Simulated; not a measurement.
# TiNi under changes of volume

One of the cells (13.340 Å³/atom); the others are scaled copies at fixed shape and fractional positions:

```
Ni Ti
1.0
     2.98807    0.00000    0.00000
     0.00000    2.98807    0.00000
     0.00000    0.00000    2.98807
Ni Ti
1 1
Direct
  0.00000 0.00000 0.00000
  0.50000 0.50000 0.50000
```

The cell comes from a database or a generator and needn't be the stable form of this composition.

| Item | Value |
| --- | --- |
| Program | unnamed code |
| Functional | PBE |
| Potentials or basis | built-in PAW |
| Cutoff | 420 eV (not typed: the program's choice for these potentials) |
| k mesh | 9 × 9 × 9 |
| Occupations | fermi-dirac, width 0.05 eV |
| Spin | collinear spin, ferromagnetic start |
| Starting moments | [1.0, 1.0] μB |

| volume (Å³/atom) | energy over the lowest point (meV/atom) | pressure (GPa) |
| --- | --- | --- |
| 12.539 | 50.99 | 16.1 |
| 12.806 | 28.17 | 11.6 |
| 13.073 | 12.53 | 7.5 |
| 13.340 | 3.35 | 3.8 |
| 13.606 | 0.00 | 0.5 |
| 13.873 | 1.92 | -2.5 |
| 14.140 | ? | ? |

**Question.** What does the run at 14.140 Å³/atom give?

**Answer.** Energy over the lowest point 8.59 meV/atom; pressure -5.2 GPa.

Worked out: A Birch-Murnaghan fit of order 3 (a polynomial in V^(-2/3)) to the other rows has its minimum at 13.64 Å³/atom with B0 = V·E''(V) = 160 GPa and B' = 4.2. It gives 8.60 meV/atom at 14.140 Å³/atom, against the run's 8.59, and -dE/dV = -5.3 GPa, against -5.2.

Energies are extrapolated to zero smearing.

Caveats: the starting moments weren't kept.

Time and hardware: 7 timed runs behind this (PBE single point; inputs of 2 atoms) took 3.8 to 5.5 s of wall time each (median 4 s), on one thread of Intel Xeon at 2.3 GHz. Launch command: `dft run input.yaml --threads 1 --pin off --max-ram 3584MiB --backend cpu --events-out ev --progress --plain --runs-dir out`. The hosts were shared, so the times are rough. The program was a development build.
